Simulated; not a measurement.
# Electric field gradients in Ag$_{2}$CO$_{3}$

These are results of an electronic-structure code, DFT PBEsol, scalar-relativistic, plane waves, PAW, not measurements. Plane waves to 420 eV; Γ-centred k mesh 12×4×8; fixed occupations. No spin polarisation.

The cell, relaxed at this level:
```
Ag C O
1.0
     3.13827    0.00000   -0.10840
     0.00000    9.58430    0.00000
    -0.32165    0.00000    4.93747
Ag C O
4 2 6
Cartesian
  0.7055 8.9202 0.9556
  2.1112 4.1280 3.8734
  2.1112 0.6641 3.8734
  0.7055 5.4563 0.9556
  0.4822 2.3961 1.3829
  2.3344 7.1882 3.4461
  2.8760 7.1882 4.6303
  -0.0594 2.3961 0.1987
  0.7451 3.5096 1.9712
  2.0715 8.3017 2.8579
  2.0715 6.0747 2.8579
  0.7451 1.2826 1.9712
```

Spin–orbit coupling is left out, which matters for gradients at heavy nuclei.

Q: Give V_zz (10²¹ V/m²) and the asymmetry η at each distinct site.

A:
```json
{"atom": "Ag (atom 1)", "V_zz": "8.81", "η": "0.89"}
{"atom": "C (atom 5)", "V_zz": "1.98", "η": "0.22"}
{"atom": "O (atom 7)", "V_zz": "12.53", "η": "0.10"}
{"atom": "O (atom 9)", "V_zz": "11.86", "η": "0.49"}
```

Cost: 1 run of about 1.1 core-minutes, on Arm Neoverse V1 (shared hosts).